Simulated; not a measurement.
CuF2: relaxation of cell and atoms with PBEsol+D3(BJ)-ATM

The system is CuF2.

```
Cu F
1.0
     3.32000    0.00000    0.00000
     0.00000    4.54000    0.00000
    -2.78687    0.00000    4.55893
Cu F
2 4
Direct
  0.00000 0.50000 0.50000
  0.00000 0.00000 0.00000
  0.25600 0.20000 0.80000
  0.74400 0.70000 0.70000
  0.74400 0.80000 0.20000
  0.25600 0.30000 0.30000
```

```yaml
Program: an electronic-structure code
Task: relaxation of cell and atoms
Functional: PBEsol
Dispersion: D3(BJ)-ATM
Potentials_or_basis: built-in PAW
Cutoff: "420 eV (not typed: the program's choice for these potentials)"
k_mesh: 9 × 6 × 6
Occupations: fermi-dirac, width 0.05 eV
Spin: no spin polarisation
```

The relaxed volume is 11.12 Å³/atom and the relaxed cell is a = 3.164 Å, b = 4.599 Å, c = 5.366 Å, α = 90.00°, β = 121.33°, γ = 90.00°. The space group after relaxing (to 0.05 Å) is P2_1/c (No. 14). The energy gained by relaxing is 6.3 meV/atom, the ionic steps are 12 and the pressure after relaxing is 0.0 GPa. The band gap on the k mesh is none (metal or under the smearing width).

Step by step:
```
step  energy change (eV)  largest force (eV/Å)  volume (Å³)
   1              0.0000                0.2248        68.72
   2             -0.0201                0.1664        68.19
   3             -0.0387                0.0375        67.34
   4             -0.0404                0.0038        67.19
   5             -0.0416                0.0009        66.99
   6             -0.0413                0.0007        67.05
   7             -0.0365                0.0014        67.05
   8             -0.0390                0.0018        66.70
   9             -0.0387                0.0009        66.78
  10             -0.0375                0.0007        66.78
  11             -0.0380                0.0009        66.70
  12             -0.0376                0.0008        66.70
```

Final structure:
```xyz
6
Lattice="3.1637 0.0000 -0.0475 0.0000 4.5995 0.0000 -2.7210 0.0000 4.6249" Properties=species:S:1:pos:R:3 pbc="T T T"
Cu   -1.3605    2.2997    2.3124
Cu    0.0000    0.0000    0.0000
F    -1.3449    0.9491    3.6588
F     0.4271    3.2489    3.2309
F     1.7876    3.6504    0.9185
F     0.0156    1.3506    1.3464
```

Levels at points of the mesh, in eV from the Fermi level:
| k point | band 30 | band 31 | band 32 | band 33 | band 34 | band 35 | band 36 | band 37 |
| --- | --- | --- | --- | --- | --- | --- | --- | --- |
| (0.00, 0.00, 0.00) | -1.22 | -0.82 | -0.14 | -0.03 | 0.76 | 3.18 | 8.76 | 8.79 |
| (0.00, 0.00, -0.50) | -1.21 | -0.40 | -0.40 | -0.06 | -0.06 | 5.78 | 5.78 | 9.97 |
| (0.00, -0.50, 0.00) | -1.21 | -0.43 | -0.43 | -0.02 | -0.02 | 5.78 | 5.78 | 9.95 |
| (0.00, -0.50, -0.50) | -1.07 | -0.66 | -0.66 | -0.01 | -0.01 | 7.11 | 7.11 | 8.25 |

It took 2.3 min on 2 threads of AMD EPYC 7R43 64-Core Processor (Zen 3), with other jobs on the host, peak memory 0.57 GiB.

Caveat: the plane-wave basis is chosen anew once the cell has moved, so the energies of steps on either side of that aren't comparable; the pressure holds a Pulay correction of +0.8 GPa for the finite cutoff; the run has no spin polarisation; semilocal functionals often make such compounds metallic where correlation or magnetic order opens a gap, which also shifts bond lengths; pairwise dispersion overbinds metals, which lowers pressure and volume; the PAW data sets come from PBE, with cores solved anew for the run's functional, which leaves a small shift of forces and pressure. With open d or f shells a metallic result of PBEsol can be an artefact of self-interaction; +U or a hybrid may open a gap.
